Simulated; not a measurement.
Runs of the program on SnSe2. It takes space group P-3m1 (No. 164, trigonal). Conventional cell: a = 3.811 Å, b = 3.811 Å, c = 6.136 Å, α = 90.00°, β = 90.00°, γ = 120.00°. Sn (site symmetry -3m) is surrounded by 6 Se at 2.68 Å. Se (site symmetry 3m) has 3 Sn at 2.68 Å as nearest neighbours.

```tsv
task	level	spin	cell	k mesh	smearing	points for each segment of the path	atoms under strain	gap on the mesh (eV)	pressure (GPa)	relaxed volume (Å³/atom)	largest force (eV/Å)
relaxation of cell and atoms	RPBE+D3(BJ)	off	relaxed	8 × 8 × 5	fermi-dirac 0.05 eV	-	-	none	0.0	20.62	-
relaxation of cell and atoms	RPBE	off	relaxed	8 × 8 × 5	fermi-dirac 0.05 eV	-	-	0.84	0.0	(c)	-
band structure	PBEsol	SOC, no magnetisation	as given	6 × 6 × 4	fermi-dirac 0.05 eV	14	-	0.70	2.6	-	0.59
elastic constants	PBEsol	off	as given	6 × 6 × 4	fixed	-	clamped	(b)	2.5	-	0.59
relaxation of cell and atoms	RPBE+D4	off	relaxed	8 × 8 × 5	fermi-dirac 0.05 eV	-	-	-	0.0	24.72	-
relaxation of cell and atoms	BLYP+D3(BJ)	off	relaxed	8 × 8 × 5	fermi-dirac 0.05 eV	-	-	0.16	0.0	(a)	-
single point	RPBE	off	as given	8 × 8 × 5	gaussian 0.1 eV	-	-	0.89	7.4	-	0.83
single point	PBEsol	off	as given	8 × 8 × 5	gaussian 0.02 eV	-	-	0.74	2.5	-	0.60
```

Alike in all rows: potentials or basis built-in PAW; cutoff (eV) 420.

**Question.** Estimate the missing entries.

**Answer.** (a) 25.34; (b) 0.75; (c) 35.91.

Caveats: the PAW data sets come from PBE, with cores solved anew for the run's functional, which leaves a small shift of forces and pressure; spin-orbit coupling is left out, which moves the levels of the heavy elements (some runs); the plane-wave basis is chosen anew once the cell has moved, so the energies of steps on either side of that aren't comparable (some runs); odd divisions of the mesh miss points on the zone boundary, where band edges often lie, so the gap on the mesh can be too wide (some runs); this functional lacks dispersion, which binds the layers, so the pressure and a relaxed spacing across them are unreliable (some runs); the volume moved by over 15 % (some runs); the volume moved by -20 % from the deposited cell, more than functionals usually miss (some runs).

A k mesh can miss the band edges, and rows without SOC leave out spin-orbit coupling on Se, Sn.

A gap of «none» marks a metal or a gap under the smearing width.

Runs at the PBE level aren't shown here.

Timing: 8 timed runs behind this (inputs of 3 atoms) took 5.1 to 92 s of wall time each (median 34 s), on 2 threads of Intel Xeon at 2.5 GHz (Skylake/Cascade Lake). Of these: RPBE single point, 5.1 s; PBEsol single point, 6.4 s; PBEsol elastic-constant run, 33 s; BLYP+D3(BJ) cell relaxation, 34 s; RPBE cell relaxation, 76 s; PBEsol band structure with spin-orbit coupling, 92 s. Launch command: `dft run input.yaml --threads 2 --pin off --max-ram 5632MiB --backend cpu --events-out ev --progress --plain --runs-dir out`. This isn't a like-for-like benchmark. The hosts were shared with other jobs. The program was a development build.
